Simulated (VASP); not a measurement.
Input of a VASP 6.6.1 run:

File run.py:

```python
from ase.calculators.vasp import Vasp
from ase.dft.bandgap import bandgap
from ase.io import read

atoms = read('Ir3Se8.cif')
calc = Vasp(
    directory='calc',
    xc='pbesol',
    pp='PBE',
    setups='minimal',
    prec='Accurate',
    encut=500,
    ediff=1e-07,
    ismear=0,
    sigma=0.02,
    lreal=False,
    lasph=True,
    nelm=100,
    algo='Normal',
    isif=2,
    lwave=False,
    lcharg=True,
    lelf=True,
    lvhar=True,
    kpts=[5, 5, 5],
    gamma=True,
)
atoms.calc = calc

print('energy (eV):', atoms.get_potential_energy())
print('free energy (eV):', atoms.get_potential_energy(force_consistent=True))
print('forces (eV/A):')
print(atoms.get_forces())
print('stress (eV/A^3, Voigt):', atoms.get_stress())
print('Fermi level (eV):', calc.get_fermi_level())
gap, top, bottom = bandgap(calc)
print('band gap (eV):', gap, 'from (spin, k, band)', top, 'to', bottom)
```

Ir3Se8.cif

```cif
data_Ir3Se8
_cell_length_a 6.02328012
_cell_length_b 6.02328012
_cell_length_c 6.02328012
_cell_angle_alpha 90.25744135
_cell_angle_beta 90.25744135
_cell_angle_gamma 90.25744135
_space_group_name_H-M_alt 'P1'
_space_group_name_Hall 'P 1'
_space_group_IT_number 1
loop_
_space_group_symop_operation_xyz
'x,y,z'
loop_
_atom_site_label
_atom_site_type_symbol
_atom_site_symmetry_multiplicity
_atom_site_Wyckoff_symbol
_atom_site_fract_x
_atom_site_fract_y
_atom_site_fract_z
_atom_site_occupancy
Ir1 Ir 1 a 0.5000000000 0.5000000000 0.0000000000 1
Ir2 Ir 1 a 0.0000000000 0.5000000000 0.5000000000 1
Ir3 Ir 1 a 0.5000000000 0.0000000000 0.5000000000 1
Se1 Se 1 a 0.6158023100 0.8838843600 0.1202794800 1
Se2 Se 1 a 0.8838843600 0.1202794800 0.6158023100 1
Se3 Se 1 a 0.1202794800 0.6158023100 0.8838843600 1
Se4 Se 1 a 0.6261481400 0.6261481400 0.6261481400 1
Se5 Se 1 a 0.3738518600 0.3738518600 0.3738518600 1
Se6 Se 1 a 0.8797205200 0.3841976900 0.1161156400 1
Se7 Se 1 a 0.1161156400 0.8797205200 0.3841976900 1
Se8 Se 1 a 0.3841976900 0.1161156400 0.8797205200 1
```

Potentials or basis: VASP PAW PBE potentials, release 64 (Ir, Se).

Run with:

```sh
$ python run.py
```

**Question.** Estimate the largest force.

**Answer.** 0.226 eV/Å.

**Question.** Predict the pressure.

**Answer.** -2.7 GPa.

**Question.** Predict the band gap on the k mesh.

**Answer.** None (metal or under the smearing width).

Forces in eV/Å, atoms in the order of the input:
```
Ir   0.000  0.000  0.000
Ir   0.000  0.000  0.000
Ir   0.000  0.000  0.000
Se   0.125 -0.133  0.134
Se  -0.133  0.133  0.125
Se   0.134  0.126 -0.132
Se  -0.024 -0.024 -0.024
Se   0.024  0.024  0.024
Se  -0.134 -0.126  0.132
Se   0.133 -0.133 -0.125
Se  -0.125  0.133 -0.134
```

Caveat: the PAW data sets were made with another functional, which shifts forces and pressure a little. Spin-orbit coupling is left out, which matters for the levels of Ir.

Run time: the PBEsol single point behind this (11 atoms in its input) needed 3.7 min on one MPI rank of Intel Xeon Platinum 8488C (Sapphire Rapids). The host was shared, so the time is rough.
